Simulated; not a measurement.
Crystal: ZnCu2SnSe4.

```
Sn Se Zn Cu
1.0
    -2.88564    2.88564    5.73983
     2.88564   -2.88564    5.73983
     2.88564    2.88564   -5.73983
Sn Se Zn Cu
1 4 1 2
Direct
  0.50000 0.50000 0.00000
  0.36347 0.88971 0.99322
  0.89649 0.37025 0.00678
  0.11029 0.10351 0.47375
  0.62975 0.63653 0.52625
  0.75000 0.25000 0.50000
  0.00000 0.00000 0.00000
  0.25000 0.75000 0.50000
```

The cell comes from a database or a generator and needn't be the stable form of this composition.

```yaml
Program: an electronic-structure code
Task: relaxation of cell and atoms
Functional: PBEsol
Potentials_or_basis: built-in PAW
Cutoff: "420 eV (not typed: the program's choice for these potentials)"
k_mesh: 7 × 7 × 7
Occupations: fermi-dirac, width 0.05 eV
Spin: no spin polarisation
```

At the start: volume 23.90 Å³/atom.

Task: How do energy, volume and symmetry change on relaxing?

Result: It ends after 5 steps and the volume is 22.65 Å³/atom (-5.2 %); space group I-4 (No. 82, to 0.05 Å).

The path:
```tsv
step	energy change (eV)	largest force (eV/Å)	volume (Å³)
1	0.0000	0.1463	191.18
2	-0.1005	0.1998	182.55
3	-0.1118	0.0147	180.94
4	-0.1118	0.0009	181.17
5	-0.1091	0.0011	181.17
```

Final structure:
```
CELL_PARAMETERS angstrom
-2.82976 2.82976 5.65624
2.82976 -2.82976 5.65624
2.82976 2.82976 -5.65624
ATOMIC_POSITIONS crystal
Sn 0.50000 0.50000 0.00000
Se 0.35991 0.89150 0.98999
Se 0.90151 0.36992 0.01001
Se 0.10850 0.09849 0.46841
Se 0.63008 0.64009 0.53159
Zn 0.75000 0.25000 0.50000
Cu 0.00000 0.00000 0.00000
Cu 0.25000 0.75000 0.50000
```

Caveat: the plane-wave basis is chosen anew once the cell has moved, so the energies of steps on either side of that aren't comparable; the run has no spin polarisation; the PAW data sets come from PBE, with cores solved anew for the run's functional, which leaves a small shift of forces and pressure.

Cost: the PBEsol cell relaxation behind this (8 atoms in its input) took 2.1 min on 4 threads of AMD EPYC 7R43 (Zen 3), with a peak memory of 1.1 GiB. Command: `dft run input.yaml --threads 4 --pin off --max-ram 11264MiB --backend cpu --events-out ev --progress --plain --runs-dir out`. The host was shared with other jobs. The program was a development build.
